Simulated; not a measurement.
**Rb₃H₅Pt — ⁸⁷Rb NMR of the central transition**

Cell: a computed structure from the Materials Project (it need not be an observed phase), taken as it stands.

```
Rb H Pt
1.0
     7.73409    0.00000    0.00000
     0.00000    7.73409    0.00000
     0.00000    0.00000    5.95529
Rb H Pt
6 10 2
Cartesian
  3.8670 3.8670 0.0000
  0.0000 0.0000 0.0000
  1.4215 5.2885 2.9776
  6.3126 2.4456 2.9776
  5.2885 6.3126 2.9776
  2.4456 1.4215 2.9776
  3.8670 3.8670 2.9776
  0.0000 0.0000 2.9776
  4.7027 0.8357 4.8045
  3.0314 6.8984 4.8045
  0.8357 3.0314 4.8045
  6.8984 4.7027 4.8045
  3.0314 6.8984 1.1508
  4.7027 0.8357 1.1508
  6.8984 4.7027 1.1508
  0.8357 3.0314 1.1508
  3.8670 0.0000 0.0000
  0.0000 3.8670 0.0000
```

Sites (sets of like atoms) are named by element and the number of their first atom in this list.

Computed with an electronic-structure code: DFT, r2SCAN, plane waves and PAW, scalar-relativistic, 500 eV cutoff, Γ-centred 4×4×5 k-points, Fermi–Dirac smearing 0.05 eV.

⁸⁷Rb has I = 3/2 and Q = 133.5 mb (Pyykkö 2018); at 11.7 T its Larmor frequency is ν₀ = 163.6 MHz. Only the quadrupole interaction is simulated: positions count from each site's isotropic chemical shift, and J coupling is left out, as are shift anisotropy and dipolar coupling, which fast spinning averages.

**Question.** Give C_Q, η, the quadrupolar product P_Q = |C_Q|(1 + η²/3)^½, the second-order isotropic shift and the breadth of the pattern (fast magic-angle spinning) for each Rb site.

**Answer.** 

```
site          first shell  C_Q (MHz)     η  P_Q (MHz)  δ_QIS (ppm)  breadth (kHz)
 Rb1  10 H at 2.98–3.35 Å      -6.59  0.00       6.59        -40.6           14.2
 Rb3   8 H at 2.83–2.96 Å      -8.53  0.33       8.68        -70.4           26.5
```

δ_QIS = −(ν_Q²/30ν₀²)[I(I+1) − 3/4](1 + η²/3) × 10⁶ ppm with ν_Q = 3|C_Q|/[2I(2I−1)]; it falls as 1/B₀² in ppm, and the breadth as 1/B₀ in kHz.

The broadest static pattern spans 75 kHz. The table holds for spinning faster than that; slower spinning leaves sidebands.

An axis of threefold or higher order runs through Rb1, so V_zz lies along it and η is zero.

Without spin–orbit coupling (the program notes it for Rb) the gradients can shift by some per cent, and by up to a factor of two, as the program warns.

The run behind this (18 atoms in its input) needed 61 s of wall time on one thread of Intel Xeon Platinum 8375C (Ice Lake). Launch command: `dft run input.yaml --threads 1 --pin off --max-ram 2560MiB --backend cpu --events-out ev --progress --plain --runs-dir out`. The host was shared, and the program was a development build.
